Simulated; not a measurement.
# Relaxation of LuH2

The start is LuH2, a database entry, slightly rescaled. Where does it settle when we relax cell and atoms, and what is it like there?

Program: an electronic-structure code. Level of theory: DFT, PBE, no spin polarisation, plane waves, PAW. These are calculated values, not measurements.

**The experiment to reproduce.**

“Stabilization of High‐Pressure Phase of Face‐Centered Cubic Lutetium Trihydride at Ambient Conditions”, 2024, pmc:11304239 reports, for a powder of LuH2: lattice constant a 5.036 ± 0.001 Å.

The runs below are set against these values where they give the same quantity.

## (1) Geometry

The structure is cubic, space group Fm-3m (No. 225). The conventional cell has a = 4.984 Å, b = 4.984 Å, c = 4.984 Å, α = 90.00°, β = 90.00°, γ = 90.00°. Lu (site symmetry m-3m) has 8 H at 2.16 Å as nearest neighbours. Around H (site symmetry -43m) lie 4 Lu at 2.16 Å.

Its coordinates follow in the input file.

The first density is read from a saved solution for the starting cell.

## (2) The walk to rest

Contents of input.yaml:

```yaml
crystal:
  lattice:
    - [0.0, 2.492188, 2.492188]
    - [2.492188, 0.0, 2.492188]
    - [2.492188, 2.492188, 0.0]
  atoms:
    - { symbol: Lu, position: [0.0, 0.0, 0.0] }
    - { symbol: H, position: [0.25, 0.25, 0.25] }
    - { symbol: H, position: [0.75, 0.75, 0.75] }
  symmetry: { tolerance: 0.0003 }
kpoints:
  mp_grid: { grid: [12, 12, 12], shift: [0, 0, 0] }
magnetization:
  spin_polarized: false
scf:
  occupations: { method: fermi_dirac }
  lower_state_search: "off"
hamiltonian:
  pseudopotentials: { kind: paw }
  xc: pbe
basis:
  ecutwfc: 420
  fft_grid_basis: typed
relax:
  max_steps: 80
  cell: { p_target: 0.0 }
output:
  forces: true
  stress: true
  eigenvalues: true
  bader: true
  populations: true
  elf: true
  write_potential: true
  volumetric_format: npy
  dos:
    e_range: [-12, 8]
    de: 0.05
    projected: { site_lists: { H: [H], Lu: [Lu] } }
  write_density: true
checkpoint:
  read: saved_state
```

Run with:

```sh
$ dft run input.yaml --threads 2 --pin off --max-ram 2560MiB --backend cpu --events-out ev --progress --plain --runs-dir out
```

Standard output:

```text
Warning: checkpoint.read: basis.xc_grid differs: saved 1, current 2 (points along each axis for each point of the dense box; where the key is left out runs that use forces, runs that use the stress, dielectric runs by a finite field, finite-displacement phonons, runs of phonons.displacement_patterns under a GGA or a meta-GGA, phonons by method: dfpt, dielectric runs by the response, runs on support functions, runs on PAW files under a meta-GGA or a hybrid on one, runs at kind: all_electron or under a hybrid on a GGA, runs under a text's formulas of a gradient, and runs on PAW files that evaluate rPW86 or Becke's exchange or LYP's correlation can take a finer level, which can go by the root key accuracy; a number is taken as typed: the saved number, typed, holds this deck to the state's level, where the deck is accepted there); the SCF iterates at this deck's level from the saved density; a trajectory continued from that state goes on on another energy surface; basis.xc_grid: 1, typed and accepted, keeps it on the saved one
Warning: RAYON_NUM_THREADS=2 ignored (pool sized by the plan → 2); use --threads N
Lu: projections on atomic orbitals take those of the free atom [Kr 4d10] 4f14 5s2 5p6 5d1 6s2, of charge +0.00 (hamiltonian.pseudopotentials.projection_atoms); the dataset's partial waves leave at most 5.1e-5 of an orbital's norm unspanned inside its sphere
Engine: dft, x86_64-unknown-linux-gnu
Pseudopotentials: kind: paw
Pseudopotential: Lu, paw, valence charge 25, recommended cutoff 420 eV (normal), Lu.paw
Pseudopotential: H, paw, valence charge 1, recommended cutoff 420 eV (normal), H.paw
Functional definition: PBE
  parameter kappa = 0.804
  parameter beta = 0.06672455060314922
  exchange = pbe_x(kappa = kappa, mu = beta*pi^2/3)
  correlation = pbe_c(beta = beta)
Crystal: 3 atoms, lattice volume = 30.958 Å³
Basis set: ecut = 420 eV, 609 PW (Γ), exchange–correlation on 48×48×48 points (8 copies of the dense FFT grid, shifted against one another)
Bands: 18, of which v1, the nominal top of the filled ones, is band 14 counted from 1 (13 counted from 0)
Symmetry: 48 space group operations
Space group: Fm-3m (ITA 225), of the structure as read, at distance tolerance 9.4e-4 Å
k-points: 72 of 1728
Non-local potential: Lu, projectors of the file, l = 0: 3, l = 1: 2, l = 2: 2, l = 3: 3
Non-local potential: H, projectors of the file, l = 0: 2, l = 1: 1
PAW form: soft (Blöchl's): semilocal exchange-correlation on the pseudo side does not see the compensation charge
PAW one-centre angular grid: Lu, 590 points (default); XC on 64 Gauss nodes
PAW one-centre angular grid: H, 110 points (default); XC on 64 Gauss nodes
Initial density: read from a saved state, or passed on in memory by an earlier SCF of this step, an earlier step, the calling program or the single point that the run made first
Initial wavefunctions: pseudopotential atomic-orbital guess
Functional: x = pbe(κ = 0.804, μ = 0.2195149727645171), c = pbe(β = 0.06672455060314922)
iter 1 solved again at ethr=2.67e-7 eV; its pass at ethr=3.10e-3 eV (dr2=7.20e-5 eV) is discarded
SCF iter   1: F=—  HF=-14766.147801 eV  |F-HF|=—  |Δ(HF+E_count)|=         —  Δρ=6.24e-4  dr2=8.29e-5  ethr=2.67e-7  ⟨swp⟩=4.5  Hψ=12286  notcnv=0
preconditioner: auto → none  [insulator: Δε(μ)=0.278 eV  Ē_g=14.428 eV  σ=0.100 eV  W_gap=0.58  n_scr=14 (ndim 8)  ℏωp=33.4 eV  f_vac=0.000  D(μ)=0.47/eV (n_scr^D=0)  ε∞_Penn≈6.3]
SCF iter   2: F=—  HF=-14766.147861 eV  |F-HF|=—  |Δ(HF+E_count)|=   5.99e-5  Δρ=3.26e-4  dr2=1.53e-5  ethr=2.67e-7  ⟨swp⟩=2.7  Hψ=2836  notcnv=0
SCF iter   3: F=—  HF=-14766.147872 eV  |F-HF|=—  |Δ(HF+E_count)|=   1.07e-5  Δρ=1.79e-4  dr2=5.48e-6  ethr=5.68e-8  ⟨swp⟩=3.2  Hψ=2841  notcnv=0
SCF iter   4: F=—  HF=-14766.147877 eV  |F-HF|=—  |Δ(HF+E_count)|=   5.16e-6  Δρ=4.73e-5  dr2=3.35e-7  ethr=2.03e-8  ⟨swp⟩=2.9  Hψ=2920  notcnv=0
SCF iter   5: F=-14766.147878 eV  HF=-14766.147878 eV  |F-HF|=5.60e-10  |Δ(HF+E_count)|=   5.46e-7  Δρ=2.58e-6  dr2=7.14e-10  ethr=3.70e-10  ⟨swp⟩=13.6  Hψ=12951  notcnv=0
SCF 1 converged in 5 iterations: F = -14766.147878 eV  dr2 = 7.14e-10
relax step   1: F+E_penalty+E_count = -14766.14787775 eV  Δ(F+E_penalty+E_count) = +0.000e0 eV  max|allowed force component| = 1.205e-19 eV/Å  Δτ_max = 0.0000 Å  P = +2.030 GPa  Ω = 30.958 Å³  (5 SCF iters, dr2 threshold 1.00e-7 eV, accepted)
Crystal: 3 atoms, lattice volume = 32.884 Å³
Basis set: ecut = 420 eV, 645 PW (Γ), exchange–correlation on 48×48×48 points (8 copies of the dense FFT grid, shifted against one another)
Initial density: handed on by an earlier stage of this run
Initial wavefunctions: those handed on with the density
iter 1 solved again at ethr=4.62e-5 eV; its pass at ethr=3.10e-3 eV (dr2=1.25e-2 eV) is discarded
SCF iter   1: F=—  HF=-14766.141113 eV  |F-HF|=—  |Δ(HF+E_count)|=         —  Δρ=6.76e-3  dr2=1.23e-2  ethr=4.62e-5  ⟨swp⟩=2.4  Hψ=10704  notcnv=0
preconditioner: auto → none  [insulator: Δε(μ)=0.260 eV  Ē_g=14.390 eV  σ=0.100 eV  W_gap=0.55  n_scr=14 (ndim 8)  ℏωp=32.4 eV  f_vac=0.000  D(μ)=0.50/eV (n_scr^D=0)  ε∞_Penn≈6.1]
SCF iter   2: F=—  HF=-14766.137348 eV  |F-HF|=—  |Δ(HF+E_count)|=   3.76e-3  Δρ=1.82e-3  dr2=1.07e-3  ethr=4.55e-5  ⟨swp⟩=3.5  Hψ=3223  notcnv=0
SCF iter   3: F=—  HF=-14766.136536 eV  |F-HF|=—  |Δ(HF+E_count)|=   8.12e-4  Δρ=1.28e-3  dr2=3.50e-4  ethr=3.96e-6  ⟨swp⟩=3.2  Hψ=3898  notcnv=0
SCF iter   4: F=—  HF=-14766.136370 eV  |F-HF|=—  |Δ(HF+E_count)|=   1.67e-4  Δρ=5.64e-4  dr2=7.18e-5  ethr=1.30e-6  ⟨swp⟩=2.9  Hψ=2809  notcnv=0
SCF iter   5: F=—  HF=-14766.136339 eV  |F-HF|=—  |Δ(HF+E_count)|=   3.07e-5  Δρ=1.05e-4  dr2=2.12e-6  ethr=2.66e-7  ⟨swp⟩=3.5  Hψ=3159  notcnv=0
SCF iter   6: F=-14766.136337 eV  HF=-14766.136337 eV  |F-HF|=1.13e-7  |Δ(HF+E_count)|=   1.53e-6  Δρ=1.95e-5  dr2=7.33e-8  ethr=1.11e-9  ⟨swp⟩=17.2  Hψ=16572  notcnv=0
SCF 2 converged in 6 iterations: F = -14766.136337 eV  dr2 = 7.33e-8
relax step   2: F+E_penalty+E_count = -14766.13633723 eV  Δ(F+E_penalty+E_count) = +1.154e-2 eV  max|allowed force component| = 1.205e-19 eV/Å  Δτ_max = 0.0000 Å  P = -3.334 GPa  Ω = 32.884 Å³  energy of the carried Pulay correction = -2.131e-3 eV  (6 SCF iters, dr2 threshold 3.00e-7 eV, rejected (line search))
Crystal: 3 atoms, lattice volume = 31.660 Å³
iter 1 solved again at ethr=1.57e-5 eV; its pass at ethr=3.10e-3 eV (dr2=4.23e-3 eV) is discarded
SCF iter   1: F=—  HF=-14766.152891 eV  |F-HF|=—  |Δ(HF+E_count)|=         —  Δρ=4.16e-3  dr2=4.36e-3  ethr=1.57e-5  ⟨swp⟩=2.7  Hψ=9515  notcnv=0
preconditioner: auto → none  [insulator: Δε(μ)=0.272 eV  Ē_g=14.319 eV  σ=0.100 eV  W_gap=0.57  n_scr=14 (ndim 8)  ℏωp=33.0 eV  f_vac=0.000  D(μ)=0.48/eV (n_scr^D=0)  ε∞_Penn≈6.3]
SCF iter   2: F=—  HF=-14766.151589 eV  |F-HF|=—  |Δ(HF+E_count)|=   1.30e-3  Δρ=1.17e-3  dr2=4.12e-4  ethr=1.57e-5  ⟨swp⟩=3.1  Hψ=2876  notcnv=0
SCF iter   3: F=—  HF=-14766.151273 eV  |F-HF|=—  |Δ(HF+E_count)|=   3.16e-4  Δρ=8.00e-4  dr2=1.29e-4  ethr=1.53e-6  ⟨swp⟩=3.3  Hψ=3584  notcnv=0
SCF iter   4: F=—  HF=-14766.151213 eV  |F-HF|=—  |Δ(HF+E_count)|=   6.00e-5  Δρ=3.50e-4  dr2=2.61e-5  ethr=4.79e-7  ⟨swp⟩=2.3  Hψ=2428  notcnv=0
SCF iter   5: F=—  HF=-14766.151213 eV  |F-HF|=—  |Δ(HF+E_count)|=   1.90e-7  Δρ=6.39e-5  dr2=7.57e-7  ethr=9.68e-8  ⟨swp⟩=3.2  Hψ=2978  notcnv=0
SCF iter   6: F=—  HF=-14766.151213 eV  |F-HF|=—  |Δ(HF+E_count)|=   3.78e-7  Δρ=1.52e-5  dr2=4.52e-8  ethr=2.81e-9  ⟨swp⟩=3.1  Hψ=3080  notcnv=0
SCF iter   7: F=—  HF=-14766.151213 eV  |F-HF|=—  |Δ(HF+E_count)|=   1.85e-8  Δρ=2.71e-6  dr2=1.11e-9  ethr=1.67e-10  ⟨swp⟩=2.2  Hψ=2439  notcnv=0
SCF iter   8: F=-14766.151213 eV  HF=-14766.151213 eV  |F-HF|=7.28e-12  |Δ(HF+E_count)|=  2.31e-10  Δρ=3.13e-7  dr2=1.52e-11  ethr=1.00e-12  ⟨swp⟩=8.8  Hψ=11531  notcnv=0
SCF 3 converged in 8 iterations: F = -14766.151213 eV  dr2 = 1.52e-11
```

## (3) The output, continued: semilocal partner

Output, continued:

```text
relax step   3: F+E_penalty+E_count = -14766.15121318 eV  Δ(F+E_penalty+E_count) = -3.335e-3 eV  max|allowed force component| = 2.409e-19 eV/Å  Δτ_max = 0.0000 Å  P = -0.108 GPa  Ω = 31.660 Å³  energy of the carried Pulay correction = -7.917e-4 eV  (8 SCF iters, accepted)
Crystal: 3 atoms, lattice volume = 31.624 Å³
iter 1 solved again at ethr=1.59e-8 eV; its pass at ethr=3.10e-3 eV (dr2=4.29e-6 eV) is discarded
SCF iter   1: F=—  HF=-14766.151256 eV  |F-HF|=—  |Δ(HF+E_count)|=         —  Δρ=1.28e-4  dr2=4.18e-6  ethr=1.59e-8  ⟨swp⟩=3.0  Hψ=8776  notcnv=0
preconditioner: auto → none  [insulator: Δε(μ)=0.272 eV  Ē_g=14.379 eV  σ=0.100 eV  W_gap=0.57  n_scr=14 (ndim 8)  ℏωp=33.0 eV  f_vac=0.000  D(μ)=0.48/eV (n_scr^D=0)  ε∞_Penn≈6.3]
SCF iter   2: F=—  HF=-14766.151266 eV  |F-HF|=—  |Δ(HF+E_count)|=   1.00e-5  Δρ=3.40e-5  dr2=3.48e-7  ethr=1.55e-8  ⟨swp⟩=2.6  Hψ=2613  notcnv=0
SCF iter   3: F=—  HF=-14766.151266 eV  |F-HF|=—  |Δ(HF+E_count)|=   2.51e-7  Δρ=2.38e-5  dr2=1.14e-7  ethr=1.08e-10  ⟨swp⟩=14.3  Hψ=15097  notcnv=0
SCF iter   4: F=—  HF=-14766.151266 eV  |F-HF|=—  |Δ(HF+E_count)|=   6.15e-8  Δρ=8.92e-6  dr2=1.64e-8  ethr=1.08e-10  ⟨swp⟩=9.4  Hψ=11380  notcnv=0
SCF iter   5: F=-14766.151266 eV  HF=-14766.151266 eV  |F-HF|=1.91e-9  |Δ(HF+E_count)|=   7.44e-9  Δρ=1.52e-6  dr2=4.43e-10  ethr=6.07e-11  ⟨swp⟩=9.5  Hψ=9408  notcnv=0
SCF 4 converged in 5 iterations: F = -14766.151266 eV  dr2 = 4.43e-10
relax step   4: F+E_penalty+E_count = -14766.15126614 eV  Δ(F+E_penalty+E_count) = -5.296e-5 eV  max|allowed force component| = 2.289e-19 eV/Å  Δτ_max = 0.0000 Å  P = -0.003 GPa  Ω = 31.624 Å³  energy of the carried Pulay correction = -7.513e-4 eV  (5 SCF iters, dr2 threshold 2.91e-8 eV, accepted)
Initial wavefunctions: pseudopotential atomic-orbital guess (no wavefunctions were taken with the density)
iter 1 solved again at ethr=3.54e-9 eV; its pass at ethr=3.10e-3 eV (dr2=9.57e-7 eV) is discarded
SCF iter   1: F=—  HF=-14766.152028 eV  |F-HF|=—  |Δ(HF+E_count)|=         —  Δρ=1.02e-4  dr2=2.00e-7  ethr=3.54e-9  ⟨swp⟩=6.4  Hψ=14384  notcnv=0
preconditioner: auto → none  [insulator: Δε(μ)=0.272 eV  Ē_g=14.381 eV  σ=0.100 eV  W_gap=0.57  n_scr=14 (ndim 8)  ℏωp=33.0 eV  f_vac=0.000  D(μ)=0.48/eV (n_scr^D=0)  ε∞_Penn≈6.3]
SCF iter   2: F=—  HF=-14766.152048 eV  |F-HF|=—  |Δ(HF+E_count)|=   1.99e-5  Δρ=5.37e-5  dr2=1.21e-7  ethr=7.40e-10  ⟨swp⟩=3.2  Hψ=2948  notcnv=0
SCF iter   3: F=—  HF=-14766.152049 eV  |F-HF|=—  |Δ(HF+E_count)|=   1.49e-6  Δρ=3.38e-5  dr2=2.17e-8  ethr=4.50e-10  ⟨swp⟩=3.5  Hψ=3055  notcnv=0
SCF iter   4: F=—  HF=-14766.152050 eV  |F-HF|=—  |Δ(HF+E_count)|=   9.63e-7  Δρ=1.44e-5  dr2=3.61e-9  ethr=8.05e-11  ⟨swp⟩=2.1  Hψ=2096  notcnv=0
SCF iter   5: F=—  HF=-14766.152050 eV  |F-HF|=—  |Δ(HF+E_count)|=   2.00e-7  Δρ=3.47e-6  dr2=2.38e-10  ethr=1.34e-11  ⟨swp⟩=2.2  Hψ=2257  notcnv=0
SCF iter   6: F=-14766.152050 eV  HF=-14766.152050 eV  |F-HF|=1.47e-10  |Δ(HF+E_count)|=   1.18e-8  Δρ=4.12e-7  dr2=4.35e-12  ethr=1.00e-12  ⟨swp⟩=7.8  Hψ=9908  notcnv=0
SCF 5 converged in 6 iterations: F = -14766.152050 eV  dr2 = 4.35e-12
relax step   5: F+E_penalty+E_count = -14766.15205046 eV  Δ(F+E_penalty+E_count) = -7.843e-4 eV  max|allowed force component| = 3.373e-19 eV/Å  Δτ_max = 0.0000 Å  P = +0.006 GPa  Ω = 31.624 Å³  stress off target by 6.46e-3 GPa  SCF on the basis re-selected at this cell (its energy is not comparable with the rows above)  (6 SCF iters)
basis re-selected at this cell: Δ(F+E_penalty+E_count) = -7.843e-4 eV, ΔP = +0.010 GPa vs the last step (what re-selecting the basis moved, of the pressure what is left beyond the Pulay correction that the steps carried, after the strain that the cell walked since its last selection, with what the two solves' SCF thresholds leave and, on support functions, any second-order correction that the steps lacked; it is no measure of the basis error at this ecutwfc). This SCF's stress stands 6.46e-3 GPa from its target on what of the cell is left free (relax.cell.stress_tol is 5.00e-2 GPa) and its largest allowed force component is 3.37e-19 eV/Å (relax.f_tol is 1.00e-2 eV/Å): within both
SCF converged after 6 iterations
Free energy (F): -14766.152050 eV
Harris-Foulkes:  -14766.152050 eV  (|F-HF|=1.47e-10)
Internal energy: -14766.134896 eV  (E = F + TS)
E sigma→0 (E₀):  -14766.143473 eV
Entropy (-TS):   -0.017155 eV (-5.718 meV/atom)
Fermi energy:    13.434460 eV
--- Per-component energies (eV) ---
  E_band       = -1.943349
  E_kinetic    = 449.021979
  E_local      = -6780.789202  (includes V_loc(G=0)·N_el)
  E_nonlocal   = 577.398794
  E_hartree    = 2842.138317
  E_xc         = -238.176545
  E_vxc        = -284.253175  (∫ρ·V_xc dr)
  E_paw        = -7374.472944  (= ΣΔE_a)
  E_vpaw       = 352.404006  (= ΣTr[D̂ρ^β])
  E_aug_tail   = -0.002304  (compensation charges beyond the density's cutoff)
  E_ewald      = -4241.252990
  E_smearing   = -0.017155  (= −TS)
  E_closure    = 0.000000  (closes the sum)
  Σ components = -14766.152050   (vs F -14766.152050, Δ=0.00e0)
--- Forces (eV/Å), atoms counted from 1 ---
  atom   1  Lu    -0.00000000     0.00000000     0.00000000
  atom   2  H     -0.00000000     0.00000000     0.00000000
  atom   3  H      0.00000000    -0.00000000    -0.00000000
  max |Σ_I F_I| component: 2.89e-19 eV/Å
--- Stress (GPa, compression-positive) ---
        0.006457       0.000000       0.000000
        0.000000       0.006457       0.000000
        0.000000      -0.000000       0.006457
  P = ⅓ Tr σ = 0.0065 GPa (0.065 kbar)
--- Band table (eV; the first three rows and the last of 72) ---
  k-point 0: bands = ["-42.7189", "-13.2486", "-13.2486", "-13.2486", "4.0628", "8.1739", "8.4941", "8.4941", "8.4941", "8.5646", "8.5646", "8.5646", "12.8180", "14.8494", "14.8494", "14.8494", "17.6808", "17.6808"]
  k-point 1: bands = ["-42.7174", "-13.2802", "-13.2524", "-13.2524", "4.2249", "8.1725", "8.4930", "8.4969", "8.4969", "8.5592", "8.5592", "8.5648", "12.1213", "14.9407", "14.9407", "15.7330", "17.5689", "17.5689"]
  k-point 2: bands = ["-42.7133", "-13.3655", "-13.2629", "-13.2629", "4.6825", "8.1687", "8.4909", "8.5043", "8.5043", "8.5456", "8.5456", "8.5652", "11.1056", "15.1436", "15.1436", "17.2258", "17.3911", "17.3911"]
  k-point 71: bands = ["-42.6891", "-13.5454", "-13.5454", "-13.4026", "8.1832", "8.1832", "8.4902", "8.4995", "8.4995", "8.5282", "8.5312", "8.8924", "8.8924", "12.3461", "15.1818", "19.5214", "19.9559", "19.9559"]
--- Relaxed structure (4 steps of the walk, 3 accepted, 1 SCFs on fresh bases) ---
  F+E_penalty+E_count = -14766.15205046 eV   max|allowed force component| = 3.373e-19 eV/Å   (the final SCF, on the basis selected at the relaxed cell)
  cell:  # Å, volume = 31.6237 Å³
    - [7.643058049343383e-35, 2.5099261082140103, 2.5099261082140103]
    - [2.5099261082140103, -8.757670681539296e-35, 2.5099261082140103]
    - [2.5099261082140103, 2.5099261082140103, -5.73229353700754e-35]
  atoms:
    - { symbol: Lu, position: [-1.9325434422626865e-36, 8.854324462922873e-37, -4.5246410328881093e-36] }
    - { symbol: H, position: [0.25, 0.25, 0.25] }
    - { symbol: H, position: [0.7499999999999999, 0.7499999999999999, 0.7499999999999999] }
--- Löwdin populations: 3 sites ---
  site symbol       q [e]
     0     Lu     24.6575
     1      H      1.1566
     2      H      1.1566
  spilling = 0.001090 (of n_electrons = 27.000000)
--- Bader charges: 3 sites ---
  site symbol  charge [e]  shift [e]
     0     Lu      1.5940     0.0001
     1      H     -0.7970     0.0001
     2      H     -0.7970     0.0001
  estimated error of the sums over rays = 3.1e-4 e
```

Run time: 11 s. Hardware: 2 threads of an x86-64 CPU, shared host; peak memory 0.39 GiB.

Step by step:

| step | energy from step 1 (eV/cell) | largest force component (eV/Å) | pressure (GPa) | volume (Å³) |
| --- | --- | --- | --- | --- |
| 1 | 0.0000 | 0.0000 | 2.03 | 30.96 |
| 2x | 0.0115 | 0.0000 | -3.33 | 32.88 |
| 3 | -0.0033 | 0.0000 | -0.11 | 31.66 |
| 4 | -0.0034 | 0.0000 | 0.00 | 31.62 |
| 5 | -0.0042 | 0.0000 | 0.01 | 31.62 |

Step 1 is the start. Step 5 repeats the geometry before on a plane-wave basis chosen anew for that cell, so the energy can jump there without any move; the table keeps such jumps. 1 step was tried and not accepted (marked x).

| input's cell | before | after | change |
| --- | --- | --- | --- |
| a (Å) | 3.524 | 3.550 | +0.7 % |
| b (Å) | 3.524 | 3.550 | +0.7 % |
| c (Å) | 3.524 | 3.550 | +0.7 % |
| volume (Å³/atom) | 10.32 | 10.54 | +2.2 % |

## (4) Density of states

Counts of states in windows (eV from the Fermi level; tetrahedra), total and projected:

| from | to | total | H s | Lu d | Lu f |
| --- | --- | --- | --- | --- | --- |
| -8.0 | -7.0 | 0.31 | 0.16 | 0.05 | 0.00 |
| -7.0 | -6.0 | 0.70 | 0.34 | 0.22 | 0.02 |
| -6.0 | -5.0 | 2.82 | 0.74 | 0.49 | 1.51 |
| -5.0 | -4.0 | 13.39 | 0.60 | 0.39 | 12.34 |
| -4.0 | -3.0 | 0.49 | 0.22 | 0.15 | 0.10 |
| -3.0 | -2.0 | 0.11 | 0.05 | 0.05 | 0.01 |
| -2.0 | -1.0 | 0.35 | 0.03 | 0.30 | 0.00 |
| -1.0 | 0.0 | 0.64 | 0.02 | 0.60 | 0.00 |
| 0.0 | 1.0 | 0.55 | 0.01 | 0.51 | 0.00 |
| 1.0 | 2.0 | 0.82 | 0.00 | 0.79 | 0.00 |
| 2.0 | 3.0 | 1.38 | 0.03 | 1.21 | 0.00 |

## (5) Charges

By element, from the tables in the log (a charge is positive for electrons lost): Löwdin charges also hold the electrons that the projection spills.

| element | atoms | Bader charge (e) | Bader volume (Å³) | Löwdin charge (e) |
| --- | --- | --- | --- | --- |
| Lu | 1 | +1.59 | 15.2 | +0.34 |
| H | 2 | -0.80 | 8.2 | -0.16 |

## (6) Maps of the fields

Maps in the plane spanned by b and c at height 0.000 along a (axes of the input's cell), one cell: b runs left to right (11 points from zero), c bottom to top (11 points), 60° apart. Near the nuclei they are pseudo-fields.

Valence density. Ten steps from '0' (0.13 e/Å³) to '9' (47.40 e/Å³), finer at the low end (step k begins (100^(k/10) - 1)/99 of the way up):
```
88620000026
56520000002
12210000000
00000000000
00000000000
00000000000
00000000000
10000000122
52000000256
86200000268
98510000158
```

ELF. Ten even steps from '0' (0.07) to '9' (0.86):
```
99960020069
99960155106
36630179710
00000059950
00110025752
02575200110
00599500000
30179710366
96015510699
99600200699
99930000399
```

Atoms within 0.2 Å of the plane, in fractions of b and c: Lu at (0.00, 1.00).

At the density minimum on some short contacts:

| contact | length (Å) | minimum at (fraction) | density (e/Å³) | ELF |
| --- | --- | --- | --- | --- |
| H2–H3 | 2.510 | 0.50 | 0.129 | 0.16 |

## (7) Outcome

| quantity | value |
| --- | --- |
| moves | 2 |
| energy gained | 1.1 meV/atom |
| largest move | 0.00 Å |
| space group (0.01 Å), before / after | Fm-3m / Fm-3m |
| cell | a = 3.550 Å, b = 3.550 Å, c = 3.550 Å, α = 60.00°, β = 60.00°, γ = 60.00° |
| volume | 10.54 Å³/atom (+2.2 %) |
| pressure at the end | 0.01 GPa |
| formation energy (elements from separate runs) | -0.66 eV/atom |
| character | metal |
| density of states, mean within 0.25 eV of the Fermi level | 0.6 per eV per cell |
| Bader charges | Lu +1.59, H -0.80 e |

In words: The volume grew by 2.2 %, and the atoms end where they began within the cell; the energy fell by 1.1 meV per atom. With 48 symmetry operations imposed, the end may be a saddle point towards distortions that break them. The cell is metallic; within 0.25 eV of the Fermi level the density of states averages 0.6 per eV per cell, mostly Lu d (93 %). Lu loses most charge (+1.59 e on average) and H gains most (-0.80 e). Against the elements' reference phases (Lu hcp, H2 molecule; separate runs with the same functional) the formation energy is -0.66 eV per atom, so it holds against falling apart into elements.

Against the measured lattice constant a of LuH2, 5.036 Å (powder; “Stabilization of High‐Pressure Phase of Face‐Centered Cubic Lutetium Trihydride at Ambient Conditions”, 2024, pmc:11304239), the calculated 5.020 Å is off by -0.3 %. 2 values of this kind are on record (5.033 to 5.036 Å); this one was drawn at random, those with a stated uncertainty first. The calculation has no thermal expansion or zero-point motion, which count for tenths of a per cent.
